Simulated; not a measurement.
# WSe2: relaxing the atoms and phonons

The task, for WSe2: 2 runs in a chain (relaxing the atoms and phonons).

Method: DFT r2SCAN, scalar-relativistic, plane waves, PAW.

**The experiment to reproduce.**

“Unveiling the complex phonon nature and phonon cascades in 1L to 5L WSe2 using multiwavelength excitation Raman scattering”, 2024, pmc:11325308 reports, for a bulk crystal of WSe2 at 300 K: Raman line 250 cm⁻¹.

The results are compared with them further down.

## (1) The structure to begin with

It takes space group P6_3/mmc (No. 194, hexagonal). Conventional cell: a = 3.282 Å, b = 3.282 Å, c = 12.960 Å, α = 90.00°, β = 90.00°, γ = 120.00°. Around W (site symmetry -6m2) lie 6 Se at 2.53 Å. Around Se (site symmetry 3m) lie 3 W at 2.53 Å.

Structure file:

```
W Se
1.0
     3.28200    0.00000    0.00000
    -1.64100    2.84230    0.00000
     0.00000    0.00000   12.96000
W Se
2 4
Direct
  0.33333 0.66667 0.25000
  0.66667 0.33333 0.75000
  0.33333 0.66667 0.62110
  0.66667 0.33333 0.12110
  0.33333 0.66667 0.87890
  0.66667 0.33333 0.37890
```

The structure rests on an entry of the Crystallography Open Database; cell or positions may have been set otherwise for this series.

## (2) Relaxing the atoms: WSe2, no spin

Input file input.yaml:

```yaml
crystal:
  lattice:
    - [3.2820020026, 0.0, 0.0]
    - [-1.6410010013, 2.8422971095, 0.0]
    - [0.0, 0.0, 12.96]
  atoms:
    - { symbol: W, position: [0.3333333333, 0.6666666667, 0.25] }
    - { symbol: W, position: [0.6666666667, 0.3333333333, 0.75] }
    - { symbol: Se, position: [0.3333333333, 0.6666666667, 0.6211] }
    - { symbol: Se, position: [0.6666666667, 0.3333333333, 0.1211] }
    - { symbol: Se, position: [0.3333333333, 0.6666666667, 0.8789] }
    - { symbol: Se, position: [0.6666666667, 0.3333333333, 0.3789] }
scf:
  occupations: { method: fixed }
output:
  forces: true
  stress: true
  eigenvalues: true
  write_density: true
  write_potential: true
  elf: true
  volumetric_format: npy
kpoints:
  mp_grid: { grid: [10, 10, 3] }
hamiltonian:
  xc: r2scan
relax:
  f_tol: 0.003
  max_steps: 60
```

Launch:

```sh
$ dft run input.yaml --threads 8 --pin off --max-ram 32768MiB --backend cpu --events-out ev --progress --plain --runs-dir out
```

Output, shortened:

```text
Warning: output.stress: scf.convergence.dr2_threshold = 9e-9 eV (the default of a walk held to its f_tol) is looser than the 6e-10 eV advised for a printed stress (1e-10 eV for each atom of the cell: 6). What an SCF threshold leaves in a stress goes as its square root, and in the free [...]
Warning: RAYON_NUM_THREADS=8 ignored (pool sized by the plan → 8); use --threads N
[...]
Pseudopotentials: kind: paw
Pseudopotential: W, paw, valence charge 14, recommended cutoff 500 eV (meta_gga), W.paw
Pseudopotential: Se, paw, valence charge 16, recommended cutoff 500 eV (meta_gga), Se.paw
Functional definition: r2SCAN
[...]
Crystal: 6 atoms, lattice volume = 120.896 Å³
Basis set: ecut = 500 eV, 3029 PW (Γ), exchange–correlation on 96×96×384 points (64 copies of the dense FFT grid, shifted against one another)
Bands: 56, of which v1, the nominal top of the filled ones, is band 46 counted from 1 (45 counted from 0)
Symmetry: 24 space group operations
Space group: P63/mmc (ITA 194), of the structure as read, at distance tolerance 4.9e-5 Å
k-points: 28 of 300
[...]
SCF iter   1: F=—  HF=-42710.579591 eV  |F-HF|=—  |Δ(HF+E_count)|=         —  Δρ=6.00e-3  dr2=4.34e-2  dr2_τ=8.90e-2  ethr=1.77e-3  ⟨swp⟩=4.9  Hψ=4988  notcnv=0  defer=196
[...]
relax step   1: F+E_penalty+E_count = -42710.71449294 eV  Δ(F+E_penalty+E_count) = +0.000e0 eV  max|allowed force component| = 6.131e-2 eV/Å  Δτ_max = 0.0000 Å  (7 SCF iters, dr2 threshold 2.25e-7 eV, accepted)
[...]
SCF iter   2: F=-42710.714884 eV  HF=-42710.714884 eV  |F-HF|=1.38e-9  |Δ(HF+E_count)|=   1.66e-9  Δρ=1.37e-6  dr2=3.41e-9  dr2_τ=1.44e-10  ethr=8.54e-12  ⟨swp⟩=7.5  Hψ=7746  notcnv=0
[...]
SCF converged after 2 iterations
Free energy (F): -42710.714884 eV
[...]
E sigma→0 (E₀):  -42710.714884 eV
Fermi energy:    12.896996 eV
[...]
--- Forces (eV/Å), atoms counted from 1 ---
  atom   1  W     -0.00000000    -0.00000000     0.00000000
  atom   2  W      0.00000000     0.00000000    -0.00000000
  atom   3  Se     0.00000000     0.00000000    -0.00023557
  atom   4  Se     0.00000000     0.00000000    -0.00023557
  atom   5  Se    -0.00000000     0.00000000     0.00023557
  atom   6  Se    -0.00000000     0.00000000     0.00023557
[...]
--- Stress (GPa, compression-positive) ---
        3.091185       0.000000      -0.000000
        0.000000       3.091185       0.000000
       -0.000000       0.000000       2.528014
  P = ⅓ Tr σ = 2.9035 GPa (29.035 kbar)
--- Band table (eV; the first three rows and the last of 28) ---
[...]
--- Relaxed structure (4 steps of the walk, 3 accepted, 0 SCFs on fresh bases) ---
  F+E_penalty+E_count = -42710.71488368 eV   max|allowed force component| = 2.422e-4 eV/Å
  atoms:
    - { symbol: W, position: [0.33333333333333337, 0.6666666666666667, 0.25000000000000006] }
    - { symbol: W, position: [0.6666666666666666, 0.33333333333333337, 0.7500000000000001] }
    - { symbol: Se, position: [0.33333333333333337, 0.6666666666666667, 0.6213464444135434] }
    - { symbol: Se, position: [0.6666666666666666, 0.33333333333333337, 0.1213464444135432] }
    - { symbol: Se, position: [0.33333333333333337, 0.6666666666666667, 0.878653555586457] }
    - { symbol: Se, position: [0.6666666666666666, 0.33333333333333337, 0.3786535555864569] }
```

It took 29 s on 8 threads of Intel Xeon at 2.50GHz (Skylake/Cascade Lake), shared host; peak memory 1.1 GiB.

Relaxation path:

```csv
step,energy from step 1 (eV/cell),largest force component (eV/Å)
1,0.0000,0.0613
2,0.0004,0.0899
3,-0.0004,0.0002
4,-0.0004,0.0002
```

Step 1 is the start. Step 2 was tried and not accepted.

Density in a lattice plane of the grid's cell (edges 3.28 and 12.96 Å, at 0.333 of the third edge), which holds W and Se.

Ten even steps from ' ' (0.04 e/Å³) to '@' (20.46 e/Å³):
```
            
            
            
        ..  
      ..::::
        ..  
            
            
            
            
            
      ..@@..
      ..**..
            
            
            
      ..**..
      ..@@..
            
            
```
Columns run along the first of these edges and rows up along the second, over one cell in 6 and 20 even steps from the bottom left corner. Atoms in the plane (fractional): W at (0.67, 0.75), Se at (0.67, 0.12), Se at (0.67, 0.38).

ELF in the same plane.

Ten even steps from '0' (0.02) to '9' (0.89):
```
575000
787312
777323
353474
232707
353474
777323
787302
575000
000141
505999
717848
727737
313666
242112
313666
727737
717848
505999
000131
```
Columns run along the first of these edges and rows up along the second, over one cell in 6 and 20 even steps from the bottom left corner. Atoms in the plane (fractional): W at (0.67, 0.75), Se at (0.67, 0.12), Se at (0.67, 0.38).

Both are smooth fields of the valence electrons: close to the nuclei they are not physical.

The highest ELF values outside the cores: 0.89 beside Se, off the lines to its neighbours, 0.9 Å from Se; 0.80 on the Se–W line, 0.9 Å from Se; 0.52 between the atoms, 1.9 Å from W.

(Part 1 of 2 ends here.)
